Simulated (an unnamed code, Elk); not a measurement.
## ScCu (Pm-3m): two all-electron programs compared

```yaml
crystal:
  lattice:
    - [3.25600, 0.00000, 0.00000]
    - [0.00000, 3.25600, 0.00000]
    - [0.00000, 0.00000, 3.25600]
  atoms:
    - { symbol: Sc, position: [0.50000, 0.50000, 0.50000] }
    - { symbol: Cu, position: [0.00000, 0.00000, 0.00000] }
```

Cell and positions are as listed in the database, not relaxed. Both programs use PBEsol, scalar-relativistic bands, a 8×8×8 mesh for the density and a 16×16×16 mesh for the levels. Elk 11.2.3 with local patches: APW+lo, RKmax 7.5, extra and conduction local orbitals on the fine mesh. The unnamed code: LAPW with a basis error target of 1 meV/atom.

(1) How do the interband spectra along x compare, as means of ε₂ over windows of 3 eV (independent particles; Gaussian lines of σ = 0.15 eV in the unnamed code, Lorentzian lines of half width 0.19 eV in Elk)?

(2) And the Drude plasma energy along x?

Answers

(1) 

```json
{"window (eV)": "3 to 6", "Elk": "8.94", "unnamed code": "9.48", "unnamed code/Elk": "1.06"}
{"window (eV)": "6 to 9", "Elk": "3.32", "unnamed code": "3.26", "unnamed code/Elk": "0.98"}
{"window (eV)": "9 to 12", "Elk": "0.86", "unnamed code": "0.75", "unnamed code/Elk": "0.88"}
{"window (eV)": "12 to 15", "Elk": "0.53", "unnamed code": "0.50", "unnamed code/Elk": "0.94"}
{"window (eV)": "15 to 18", "Elk": "0.48", "unnamed code": "0.47", "unnamed code/Elk": "0.98"}
{"window (eV)": "18 to 21", "Elk": "0.39", "unnamed code": "0.37", "unnamed code/Elk": "0.97"}
{"window (eV)": "21 to 24", "Elk": "0.31", "unnamed code": "0.30", "unnamed code/Elk": "0.95"}
```

Lorentzian tails move some weight between windows, most of all next to a gap or a strong peak.

(2) Elk's sum at the mesh points (smearing 0.19 eV) gives 5.05 eV, the unnamed code's at the mesh points (smearing 0.027 eV) 4.18 eV, and a sum over the unnamed code's slopes with each state quadratic over its cell 5.12 eV. Sums at mesh points hang on mesh and smearing, so their spread is mostly sampling and not basis.

Known limits: filled d bands lie too high at this level, so their transitions start too early; these sums move with the mesh, by several per cent and more for small sheets.

Wall times with 2 atoms in the input: PBEsol band structure in the unnamed code, 76 s on one thread of Intel Xeon Platinum 8488C (Sapphire Rapids). Time covers all that its run computed. The hosts were shared, and the unnamed code was a development build.
